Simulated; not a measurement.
## LaSb: changes ranked by their effect on the pressure

```
CELL_PARAMETERS angstrom
0.00000 3.24500 3.24500
3.24500 0.00000 3.24500
3.24500 3.24500 0.00000
ATOMIC_POSITIONS crystal
La 0.00000 0.00000 0.00000
Sb 0.50000 0.50000 0.50000
```

Atom numbers follow the list: La1, Sb2.

The cell is COD entry 1537613, as deposited and not checked against the literature; nothing was relaxed.

The calculation used an electronic-structure code, DFT, PBE, all-electron LAPW, scalar-relativistic.

The runs use a Γ-centred 10×10×10 k mesh, Fermi–Dirac smearing of 0.05 eV, basis error target 1 meV/atom, no spin polarisation.

Spin–orbit coupling is off unless a change turns it on.

In this reference run the pressure is 1.5 GPa (positive in compression). Each change below is made alone, on the same k mesh, with fractional coordinates held unless an atom is moved; x, y and z are the Cartesian axes.

**Question.** One change shifts the pressure by -0.1 GPa. Which?
A. spin-orbit coupling on
B. volume scaled by 1.02
C. volume scaled by 0.98
D. functional pbesol
E. atom 2 (Sb) moved by (0.2000, 0.0000, 0.0000) Å
F. no relativity

**Answer.** A. The others give: atom 2 (Sb) moved by (0.2000, 0.0000, 0.0000) Å, +0.6 GPa; no relativity, +1.9 GPa; volume scaled by 0.98, +1.2 GPa; volume scaled by 1.02, -1.1 GPa; functional pbesol, -2.4 GPa.

Run times: 7 timed runs behind this (inputs of 2 atoms) took 15 s to 2 min of wall time each (median 22 s), on one thread of Arm Neoverse V2 (where recorded). Launch command of the longest: `dft run input.yaml --threads 1 --pin off --max-ram 2048MiB --backend cpu --events-out ev --progress --plain --runs-dir out`. Some hosts were shared with other jobs. The program was a development build.
